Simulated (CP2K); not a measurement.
Runs of CP2K 2026.2 on Ge. The structure is cubic, space group Fd-3m (No. 227). Conventional cell: a = 5.658 Å, b = 5.658 Å, c = 5.658 Å, α = 90.00°, β = 90.00°, γ = 90.00°. Around Ge (site symmetry -43m) lie 4 Ge at 2.45 Å. 

| task | level | potentials or basis | cell | smearing | EPS_DEFAULT | k points reduced by the point group | NGRIDS | basis sets | potentials | gap on the mesh (eV) | pressure (GPa) | V0 of scaled cells (Å³/atom) | B0 (GPa) |
| --- | --- | --- | --- | --- | --- | --- | --- | --- | --- | --- | --- | --- | --- |
| single point | PBE | POTENTIAL_UZH Ge GTH-PBE-q4; TZVP-MOLOPT-PBE-GTH basis | as given | fermi-dirac 0.05 eV | 1.0E-10 | yes | 5 | Ge TZVP-MOLOPT-PBE-GTH-q4 | Ge GTH-PBE-q4 of POTENTIAL_UZH | none | 4.0 | - | - |
| relaxation of cell and atoms | RPBE+D3(BJ) | POTENTIAL_UZH Ge GTH-PBE-q4; TZVP-MOLOPT-PBE-GTH basis | relaxed | fermi-dirac 0.05 eV | 1.0E-10 | - | 5 | Ge TZVP-MOLOPT-PBE-GTH-q4 | Ge GTH-PBE-q4 of POTENTIAL_UZH | 0.39 | 0.0 | - | - |
| band structure | r2SCAN | POTENTIAL_UZH Ge GTH-SCAN-q4; TZVP-MOLOPT-SCAN-GTH basis | as given | fermi-dirac 0.01 eV | 1.0E-9 | yes | 4 | Ge TZVP-MOLOPT-SCAN-GTH-q4 | Ge GTH-SCAN-q4 of POTENTIAL_UZH | 0.48 | -3.0 | - | - |
| single point | PBEsol | POTENTIAL_UZH Ge GTH-PBE-q4; TZVP-MOLOPT-PBE-GTH basis | as given | fermi-dirac 0.05 eV | 1.0E-10 | yes | 5 | Ge TZVP-MOLOPT-PBE-GTH-q4 | Ge GTH-PBE-q4 of POTENTIAL_UZH | 0.05 | 3.4 | - | - |
| band structure | PBE | POTENTIAL_UZH Ge GTH-PBE-q4; TZVP-MOLOPT-PBE-GTH basis | as given | fermi-dirac 0.1 eV | 1.0E-9 | yes | 4 | Ge TZVP-MOLOPT-PBE-GTH-q4 | Ge GTH-PBE-q4 of POTENTIAL_UZH | none | 4.0 | - | - |
| equation of state | LDA | GTH_POTENTIALS Ge GTH-PADE-q4; TZVP-MOLOPT-PBE-GTH basis | as given | fermi-dirac 0.1 eV | 1.0E-10 | yes | 5 | Ge TZVP-MOLOPT-PBE-GTH-q4 | Ge GTH-PADE-q4 of GTH_POTENTIALS | - | - | (b) | 73 |
| single point | r2SCAN | POTENTIAL_UZH Ge GTH-SCAN-q4; TZVP-MOLOPT-SCAN-GTH basis | as given | fermi-dirac 0.05 eV | 1.0E-9 | yes | 5 | Ge TZVP-MOLOPT-SCAN-GTH-q4 | Ge GTH-SCAN-q4 of POTENTIAL_UZH | 0.48 | -3.0 | - | - |
| single point | r2SCAN+rVV10 | POTENTIAL_UZH Ge GTH-SCAN-q4; TZVP-MOLOPT-SCAN-GTH basis | as given | fermi-dirac 0.05 eV | 1.0E-9 | yes | 5 | Ge TZVP-MOLOPT-SCAN-GTH-q4 | Ge GTH-SCAN-q4 of POTENTIAL_UZH | 0.47 | -3.2 | - | - |
| band structure | r2SCAN | POTENTIAL_UZH Ge GTH-SCAN-q4; TZVP-MOLOPT-SCAN-GTH basis | as given | fermi-dirac 0.1 eV | 1.0E-9 | yes | 4 | Ge TZVP-MOLOPT-SCAN-GTH-q4 | Ge GTH-SCAN-q4 of POTENTIAL_UZH | 0.48 | -3.0 | - | - |
| equation of state | LDA | GTH_POTENTIALS Ge GTH-PADE-q4; TZVP-MOLOPT-PBE-GTH basis | as given | fermi-dirac 0.01 eV | 1.0E-9 | yes | 4 | Ge TZVP-MOLOPT-PBE-GTH-q4 | Ge GTH-PADE-q4 of GTH_POTENTIALS | - | - | 21.72 | 74 |
| band structure | LDA | GTH_POTENTIALS Ge GTH-PADE-q4; TZVP-MOLOPT-PBE-GTH basis | as given | fermi-dirac 0.05 eV | 1.0E-10 | yes | 4 | Ge TZVP-MOLOPT-PBE-GTH-q4 | Ge GTH-PADE-q4 of GTH_POTENTIALS | none | -2.7 | - | - |
| single point | r2SCAN+D3(BJ)+ATM | POTENTIAL_UZH Ge GTH-SCAN-q4; TZVP-MOLOPT-SCAN-GTH basis | as given | fermi-dirac 0.05 eV | 1.0E-9 | yes | 5 | Ge TZVP-MOLOPT-SCAN-GTH-q4 | Ge GTH-SCAN-q4 of POTENTIAL_UZH | 0.48 | (a) | - | - |

Alike in all rows: no spin polarisation; k mesh 8 × 8 × 8.

Estimate the missing entries.

(a) -3.8; (b) 21.74.

Caveats: the basis of atomic orbitals isn't converged, which shifts pressures, moduli and gaps; the potentials were made for another functional, which shifts forces and pressure (some runs); more than 0.5 GPa of stress was left at the end, so the final cell isn't listed (some runs); the run breaks the cell's symmetry a little (some runs).

A k mesh can miss the band edges, and the runs leave out spin-orbit coupling on Ge.

A gap of «none» marks a metal or a gap under the smearing width.

Not every run made on this cell is shown here.

Run times: 12 timed runs behind this (inputs of 2 atoms) took 8.3 to 85 s of wall time each (median 25 s), on 1 to 2 threads of various AMD EPYC and Arm Neoverse processors. Among them: PBE band structure, 8.3 s on 2 threads; PBE single point, 10 s on one thread; PBEsol single point, 12 s on one thread; r2SCAN band structure (2 runs), 17 to 27 s each on 1 to 2 threads; LDA equation of state (2 runs), 54 to 85 s each on one thread; RPBE+D3(BJ) cell relaxation, 85 s on one thread. Each time covers all that its run computed. The hosts were shared with other jobs.
